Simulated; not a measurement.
CaPd: frozen-core PAW against all-electron methods

```
Ca Pd
1.0
     3.50569    0.00000    0.00000
     0.00000    3.50569    0.00000
     0.00000    0.00000    3.50569
Ca Pd
1 1
Direct
  0.01318 0.01318 0.01318
  0.50000 0.50000 0.50000
```

Atom numbers follow the list: Ca1, Pd2.

The cell is the one relaxed in the Materials Project (mp-213), not relaxed further here; entries there can be hypothetical. The listed cell was then made from it by scaling, straining or moving an atom.

Spin polarisation is left out, and whether a magnetic state lies lower isn't shown here.

Methods: DFT, PBEsol, PAW with the program's default frozen-core files, scalar-relativistic; DFT, PBEsol, all-electron PAW with datasets made for the crystal, scalar-relativistic; DFT, PBEsol, all-electron LAPW, scalar-relativistic.

For PAW: a Γ-centred 12×12×12 k mesh, Fermi–Dirac smearing of 0.05 eV, cutoff 420 eV, no spin polarisation; the PAW files were made with PBE, and the program remakes their frozen cores for this functional. The crystal-made all-electron datasets (AE datasets) take a cutoff of 260 eV at this cell. LAPW targets a basis error of 0.25 meV/atom. The runs share mesh, smearing and spin set-up. Plane-wave (PAW) pressures include the program's estimate of the Pulay term.

Stress and pressure are positive in compression.

The change that made this cell: atom 1 (Ca) moved by (0.0462, 0.0462, 0.0462) Å.

```tsv
quantity	PAW	AE datasets	LAPW
pressure (GPa)	-1.81	-1.83	-1.83
force on Ca1, x (eV/Å)	-0.114	-0.114	-0.114
force on Pd2, x (eV/Å)	0.114	0.114	0.114
```

Time and hardware: 3 timed runs behind this (inputs of 2 atoms) took 9.8 to 74 s of wall time each, on one thread (processor not recorded). The program was a development build.
